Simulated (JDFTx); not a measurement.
# Cu (Fm-3m) in JDFTx: further runs

One crystal, Cu, is run at these levels: LDA; tasks: equation of state.

Everything below comes from runs of JDFTx 1.7.0 (patched build). Logs are shortened: lines on timing, memory, paths and dates and some standing lists are left out, and cuts for length are marked. The log counts tension as positive stress, the text compression.

### 1 The structure

It takes space group Fm-3m (No. 225, cubic). Conventional cell: a = 3.615 Å, b = 3.615 Å, c = 3.615 Å, α = 90.00°, β = 90.00°, γ = 90.00°. Around Cu (site symmetry m-3m) lie 12 Cu at 2.56 Å.

### 2 Equation of state, LDA, 11.10 Å³/atom (volume scaled by 0.94)

Contents of Cu.in:

```
lattice Face-Centered Cubic 6.6919053014
coords-type Lattice
ion Cu     0.0000000000     0.0000000000     0.0000000000 1

ion-species pseudo/Cu.upf
elec-cutoff 42
elec-ex-corr lda-PW
kpoint-folding 13 13 13
elec-smearing Fermi 0.0018374661
elec-n-bands 15
electronic-SCF nIterations 100 energyDiffThreshold 1e-09
electronic-minimize nIterations 30 energyDiffThreshold 1e-7
forces-output-coords Cartesian

dump-name run.$VAR
dump End Ecomponents EigStats BandEigs Kpoints Forces Stress ElecDensity Dtot KEdensity
```

Potentials or basis: PseudoDojo-SR-LDA-0.4.1-standard with smoothed tails.

Launch:

```bash
$ jdftx -c 1 -i Cu.in -o Cu.out
```

Standard output:

```text
*************** JDFTx 1.7.0 (patched build) ***************

[... 9 lines left out ...]
---------- Initializing the Grid ----------
R =
[            0      3.34595      3.34595  ]
[      3.34595            0      3.34595  ]
[      3.34595      3.34595            0  ]
unit cell volume = 74.9186
G =
[  -0.938923   0.938923   0.938923  ]
[   0.938923  -0.938923   0.938923  ]
[   0.938923   0.938923  -0.938923  ]
Minimum fftbox size, Smin = [  28  28  28  ]
Chosen fftbox size, S = [  28  28  28  ]

---------- Exchange Correlation functional ----------
Initalized Slater LDA exchange.
Initalized Perdew-Wang LDA correlation.

---------- Setting up pseudopotentials ----------
Width of ionic core gaussian charges (only for fluid interactions / plotting) set to 0

Reading pseudopotential file 'pseudo/Cu.upf':
  'Cu' pseudopotential, 'SLA  PW   NOGX NOGC' functional
  Generated using ONCVPSP code by D. R. Hamann
  19 valence electrons, 4 orbitals, 6 projectors, 1001 radial grid points, with lMax = 2
    3S    l: 0   occupation:  2.0   eigenvalue: -4.194949
    3P    l: 1   occupation:  6.0   eigenvalue: -2.647131
    3D    l: 2   occupation: 10.0   eigenvalue: -0.195667
    4S    l: 0   occupation:  1.0   eigenvalue: -0.178540
  Core radius for overlap checks: 1.70 bohrs.

Initialized 1 species with 1 total atoms.

Folded 1 k-points by 13x13x13 to 2197 k-points.

---------- Setting up k-points, bands, fillings ----------
Reduced to 84 k-points under symmetry.
Computing the number of bands and number of electrons
Calculating initial fillings.
nElectrons:  19.000000   nBands: 15   nStates: 84

----- Setting up reduced wavefunction bases (one per k-point) -----
average nbasis = 974.323 , ideal nbasis = 973.996

---------- Setting up ewald sum ----------
Optimum gaussian width for ewald sums = 1.705776 bohr.
Real space sum over 2197 unit cells with max indices [  6  6  6  ]
Reciprocal space sum over 2197 terms with max indices [  6  6  6  ]

---------- Allocating electronic variables ----------
Initializing wave functions:  linear combination of atomic orbitals
Note: number of bands (15) exceeds available atomic orbitals (10)
Cu pseudo-atom occupations:   s ( 2 1 )  p ( 6 )  d ( 10 )
	FillingsUpdate:  mu: +0.629823235  nElectrons: 19.000000
LCAOMinimize: Iter:   0  F: -185.4818744787616538  |grad|_K:  4.576e-03  alpha:  1.000e+00
	FillingsUpdate:  mu: +0.700342342  nElectrons: 19.000000
LCAOMinimize: Iter:   1  F: -185.5450526059145488  |grad|_K:  9.884e-04  alpha:  4.483e-01  linmin:  3.241e-01  cgtest: -1.122e+00
LCAOMinimize: 	Bad step direction: g.d > 0.
[... 11 lines of inner loops ...]
LCAOMinimize: Iter:   6  F: -185.5487584066156330  |grad|_K:  3.013e-08  alpha:  1.093e+00  linmin:  5.699e-02  cgtest: -1.258e-01
	FillingsUpdate:  mu: +0.681029437  nElectrons: 19.000000
LCAOMinimize: Iter:   7  F: -185.5487584066190152  |grad|_K:  1.268e-08  alpha:  4.150e-01  linmin:  1.525e-01  cgtest:  2.246e-01
LCAOMinimize: Converged (|Delta F|<1.000000e-06 for 2 iters).

-------- Electronic minimization -----------
Will mix electronic density at each iteration.
	FillingsUpdate:  mu: +0.681029437  nElectrons: 19.000000
	FillingsUpdate:  mu: +0.676511788  nElectrons: 19.000000
SCF: Cycle:  0   F: -185.558858837018050   dF: -1.010e-02   |Residual|: 5.691e-02   |deigs|: 3.919e-01
	FillingsUpdate:  mu: +0.684636499  nElectrons: 19.000000
SCF: Cycle:  1   F: -185.560443433351537   dF: -1.585e-03   |Residual|: 1.711e-02   |deigs|: 1.789e-02
	FillingsUpdate:  mu: +0.682058824  nElectrons: 19.000000
SCF: Cycle:  2   F: -185.560653783939443   dF: -2.104e-04   |Residual|: 6.719e-03   |deigs|: 4.519e-03
	FillingsUpdate:  mu: +0.682179990  nElectrons: 19.000000
SCF: Cycle:  3   F: -185.560658429148646   dF: -4.645e-06   |Residual|: 6.931e-04   |deigs|: 6.089e-04
	FillingsUpdate:  mu: +0.682118223  nElectrons: 19.000000
SCF: Cycle:  4   F: -185.560658572995067   dF: -1.438e-07   |Residual|: 2.683e-04   |deigs|: 3.152e-04
	FillingsUpdate:  mu: +0.682150807  nElectrons: 19.000000
SCF: Cycle:  5   F: -185.560658627617130   dF: -5.462e-08   |Residual|: 6.243e-05   |deigs|: 2.175e-04
	FillingsUpdate:  mu: +0.682145014  nElectrons: 19.000000
SCF: Cycle:  6   F: -185.560658633030442   dF: -5.413e-09   |Residual|: 1.244e-05   |deigs|: 1.196e-04
	FillingsUpdate:  mu: +0.682142205  nElectrons: 19.000000
SCF: Cycle:  7   F: -185.560658633506421   dF: -4.760e-10   |Residual|: 1.351e-05   |deigs|: 7.748e-05
	FillingsUpdate:  mu: +0.682144065  nElectrons: 19.000000
SCF: Cycle:  8   F: -185.560658633771340   dF: -2.649e-10   |Residual|: 4.639e-06   |deigs|: 1.392e-04
SCF: Converged (|Delta E|<1.000000e-09 for 2 iters).

Setting wave functions to eigenvectors of Hamiltonian

# Stress tensor in Cartesian coordinates [Eh/a0^3]:
[  0.000199019            0            0  ]
[            0  0.000199019            0  ]
[            0            0  0.000199019  ]

# Ionic positions in lattice coordinates:
ion Cu   0.000000000000000   0.000000000000000   0.000000000000000 1

# Forces in Cartesian coordinates:
force Cu  -0.000000000000000   0.000000000000000  -0.000000000000000 1

# Energy components:
   Eewald =     -123.6669628609968612
       EH =       54.6350726662419248
     Eloc =     -150.6722460960259014
      Enl =      -33.5336038511725434
      Exc =      -23.0441370612246672
 Exc_core =        3.9016562949163252
       KE =       86.8196604199166870
-------------------------------------
     Etot =     -185.5605604883450326
       TS =        0.0000981454263156
-------------------------------------
        F =     -185.5606586337713395

IonicMinimize: Iter:   0  F: -185.560658633771340  |grad|_K:  0.000e+00
IonicMinimize: Converged (|grad|_K<1.000000e-04).

#--- Lowdin population analysis ---
# oxidation-state Cu +0.166

Dumping 'run.eigStats' ...
	eMin: -3.438026 at state 0 ( [ +0.000000 +0.000000 +0.000000 ] spin 0 )
	HOMO: +0.675643 at state 32 ( [ +0.000000 +0.230769 +0.461538 ] spin 0 )
	mu  : +0.682144
	LUMO: +0.682387 at state 39 ( [ +0.000000 +0.307692 +0.461538 ] spin 0 )
	eMax: +1.936554 at state 42 ( [ +0.000000 +0.307692 -0.307692 ] spin 0 )
	HOMO-LUMO gap: +0.006744
	Optical gap  : +0.065063 at state 39 ( [ +0.000000 +0.307692 +0.461538 ] spin 0 )
Done!
[note: the HOMO, LUMO and gaps printed at the end count levels as full or empty at half filling, so they show a gap where a level is partly filled]
```

Run time: 37 s. Hardware: 1 thread of Arm Neoverse V2, shared host; peak memory 0.07 GiB.

What came out:

- Free energy: -5049.3628 eV
- Band gap on the k mesh: none (metal or under the smearing width)

Caveat: the cutoff is too short for stress, so the log's stress isn't used.

### 3 Equation of state, LDA, 11.34 Å³/atom (volume scaled by 0.96)

Cu.in: that of step 2 with these lines changed.

```diff
@@ -1,2 +1,2 @@
-lattice Face-Centered Cubic 6.6919053014
+lattice Face-Centered Cubic 6.7390329476
 coords-type Lattice
@@ -15,2 +15,2 @@
 dump-name run.$VAR
-dump End Ecomponents EigStats BandEigs Kpoints Forces Stress ElecDensity Dtot KEdensity
+dump End Ecomponents EigStats BandEigs Kpoints Forces Stress
```

Potentials or basis: PseudoDojo-SR-LDA-0.4.1-standard with smoothed tails.

Launch:

```bash
$ jdftx -c 1 -i Cu.in -o Cu.out
```

Run time: 36 s. Hardware: 1 thread of Arm Neoverse V2, shared host; peak memory 0.08 GiB.

It converged, with:

| Quantity | Value |
| --- | --- |
| Free energy | -5049.3543 eV |
| Band gap on the k mesh | none (metal or under the smearing width) |

Caveat: the cutoff is too short for stress, so the log's stress isn't used.

### 4 Equation of state, LDA, 11.57 Å³/atom (volume scaled by 0.98)

Cu.in: that of step 3 with these lines changed.

```diff
@@ -1,2 +1,2 @@
-lattice Face-Centered Cubic 6.7390329476
+lattice Face-Centered Cubic 6.7855105058
 coords-type Lattice
```

Launch:

```bash
$ jdftx -c 1 -i Cu.in -o Cu.out
```

Wall time 35 s (1 thread of Arm Neoverse V2, shared host); peak memory 0.08 GiB.

The run converged. Its results:

| Property | Result |
| --- | --- |
| Free energy | -5049.3411 eV |
| Band gap on the k mesh | none (metal or under the smearing width) |

Caveat: the cutoff is too short for stress, so the log's stress isn't used.

### 5 Equation of state, LDA, 11.81 Å³/atom

Cu.in: that of step 4 with these lines changed.

```diff
@@ -1,2 +1,2 @@
-lattice Face-Centered Cubic 6.7855105058
+lattice Face-Centered Cubic 6.8313599405
 coords-type Lattice
```

Launch:

```bash
$ jdftx -c 1 -i Cu.in -o Cu.out
```

Wall time 35 s (1 thread of Arm Neoverse V2, shared host); peak memory 0.08 GiB.

It converged, with:

```yaml
Free_energy: -5049.3238 eV
Band_gap_on_the_k_mesh: none (metal or under the smearing width)
```

Caveat: the cutoff is too short for stress, so the log's stress isn't used.

### 6 Equation of state, LDA, 12.05 Å³/atom (volume scaled by 1.02)

Cu.in: that of step 5 with these lines changed.

```diff
@@ -1,2 +1,2 @@
-lattice Face-Centered Cubic 6.8313599405
+lattice Face-Centered Cubic 6.8766020532
 coords-type Lattice
```

Potentials or basis: PseudoDojo-SR-LDA-0.4.1-standard with smoothed tails.

Launch:

```bash
$ jdftx -c 1 -i Cu.in -o Cu.out
```

Run time: 35 s. Hardware: 1 thread of Arm Neoverse V2, shared host; peak memory 0.08 GiB.

The run converged. Its results:

```yaml
Free_energy: -5049.3027 eV
Band_gap_on_the_k_mesh: none (metal or under the smearing width)
```

Caveat: the cutoff is too short for stress, so the log's stress isn't used.

### 7 Equation of state, LDA, 12.28 Å³/atom (volume scaled by 1.04)

Cu.in: that of step 6 with these lines changed.

```diff
@@ -1,2 +1,2 @@
-lattice Face-Centered Cubic 6.8766020532
+lattice Face-Centered Cubic 6.9212565646
 coords-type Lattice
```

Launch:

```bash
$ jdftx -c 1 -i Cu.in -o Cu.out
```

Wall time 35 s (1 thread of Arm Neoverse V2, shared host); peak memory 0.08 GiB.

It converged, with:

* Free energy: -5049.2785 eV
* Band gap on the k mesh: none (metal or under the smearing width)

Caveat: the cutoff is too short for stress, so the log's stress isn't used.

### 8 Equation of state, LDA, 12.52 Å³/atom (volume scaled by 1.06)

Cu.in: that of step 7 with these lines changed.

```diff
@@ -1,2 +1,2 @@
-lattice Face-Centered Cubic 6.9212565646
+lattice Face-Centered Cubic 6.9653421898
 coords-type Lattice
```

Launch:

```bash
$ jdftx -c 1 -i Cu.in -o Cu.out
```

Run time: 37 s. Hardware: 1 thread of Arm Neoverse V2, shared host; peak memory 0.08 GiB.

It converged, with:

```
Free energy            : -5049.2514 eV
Band gap on the k mesh : none (metal or under the smearing width)
```

Caveat: the cutoff is too short for stress, so the log's stress isn't used.

### 9 Equation of state, LDA

Potentials or basis: PseudoDojo-SR-LDA-0.4.1-standard with smoothed tails.

No new run: the results of the series are fitted here.

Results:

```yaml
Equilibrium_volume: "10.86 Å³/atom (rough: see the caveat)"
Bulk_modulus: 191 GPa (rough)
```

Energy against volume, from the lowest point:
| volume (Å³/atom) | energy (meV/atom) |
| --- | --- |
| 11.102 | 0.00 |
| 11.338 | 8.49 |
| 11.574 | 21.63 |
| 11.810 | 38.99 |
| 12.047 | 60.04 |
| 12.283 | 84.30 |
| 12.519 | 111.38 |

Caveat: the minimum lies near or beyond the end of the volumes run.

### 10 The reference run

An earlier run on the cell as given: functional PBEsol; potentials or basis PseudoDojo-SR-PBEsol-0.4.1-standard with smoothed tails; cutoff 1252 eV; density cutoff 5007 eV; k mesh 13 × 13 × 13; occupations fermi-dirac, width 0.05 eV; no spin polarisation.

- Pressure: -6.9 GPa
- Band gap on the k mesh: none (metal or under the smearing width)
